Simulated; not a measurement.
## Two inputs for LaPd3S4

This input was run with an electronic-structure code:

```yaml
crystal:
  lattice:
    - [6.7650254, 0.0, 0.0]
    - [0.0, 6.7650254, 0.0]
    - [0.0, 0.0, 6.7650254]
  atoms:
    - { symbol: La, position: [0.5, 0.5, 0.5] }
    - { symbol: La, position: [0.0, 0.0, 0.0] }
    - { symbol: Pd, position: [0.75, 0.0, 0.5] }
    - { symbol: Pd, position: [0.5, 0.75, 0.0] }
    - { symbol: Pd, position: [0.0, 0.5, 0.75] }
    - { symbol: Pd, position: [0.0, 0.5, 0.25] }
    - { symbol: Pd, position: [0.25, 0.0, 0.5] }
    - { symbol: Pd, position: [0.5, 0.25, 0.0] }
    - { symbol: S, position: [0.75, 0.25, 0.25] }
    - { symbol: S, position: [0.25, 0.25, 0.75] }
    - { symbol: S, position: [0.25, 0.75, 0.25] }
    - { symbol: S, position: [0.75, 0.75, 0.75] }
    - { symbol: S, position: [0.25, 0.75, 0.75] }
    - { symbol: S, position: [0.75, 0.75, 0.25] }
    - { symbol: S, position: [0.25, 0.25, 0.25] }
    - { symbol: S, position: [0.75, 0.25, 0.75] }
kpoints:
  mp_grid: { grid: [5, 5, 5] }
scf:
  occupations: { method: fermi_dirac, width: 0.05 }
  initial_density: { chi_scale: 0.1 }
hamiltonian:
  xc: pbe
  pseudopotentials: { kind: paw }
output:
  forces: true
  stress: true
  populations: true
  efg:
    quadrupole_moments_barn: { La: 0.206, Pd: 0.66, S: -0.0694 }
    contact_densities: true
```

```sh
dft run input.yaml --threads 1 --pin off --max-ram 2560MiB --backend cpu --events-out ev --progress --plain --runs-dir out
```

It converged. Of its output the block on the nuclei alone is shown, without the SCF iterations, energies, forces and stress (one atom of each set):

```
--- PAW observables at the nuclei: V_zz in 10²¹ V/m², potentials from the cell's mean, atoms counted from 1 ---
  atom   1  La V_zz =    -0.000000   η = 0.0000   by run symmetry: forbidden   C_q = -0.0000 MHz
            electrostatic potential = -9876.196119 V   contact ρ = 2247063.793616 e/Å³
  atom   3  Pd V_zz =    -2.263772   η = 0.0000   by run symmetry: allowed   C_q = -36.1269 MHz
            electrostatic potential = -7247.120247 V   contact ρ = 865641.869268 e/Å³
  atom   9  S  V_zz =   -13.378663   η = 0.0000   by run symmetry: allowed   C_q = +22.4505 MHz
            electrostatic potential = -1637.642416 V   contact ρ = 19767.944486 e/Å³
```

Task: Can these gradients be trusted, and how do they compare with a run on standard settings?

Result: They agree with the standard run. Against the standard input the change is `scf.initial_density.chi_scale`: not typed → 0.1. A site carries the number of its first atom; V_zz in 10²¹ V/m².

```tsv
site	atom	V_zz standard	η standard	V_zz here	η here
Pd	3	-2.26	0.00	-2.26	0.00
S	9	-13.38	0.00	-13.38	0.00
```

All printed values agree. Sites without a gradient aren't listed. Mixing, solver and start steer the path to self-consistency, not the state that is reached here. SCF iterations: 7 and 14.

On the reference run: The run finds no gap above 0.1 eV (a metal, or nearly one), so the gradients can move by 10 % or more with the k-mesh. Without spin–orbit coupling (the program notes it for Pd) the gradients can shift by some per cent, and by up to a factor of two, as the program warns. With these PAW files V_zz is typically within 2 to 3 % of all-electron values, but misses above 10 % occur on Pd.

Of two timed runs behind this (inputs of 16 atoms), the shorter took 12 s of wall time and the longer 20 s, on one thread of AMD EPYC 9R45 (Zen 5). The hosts were shared, so the times are rough. The program was a development build.
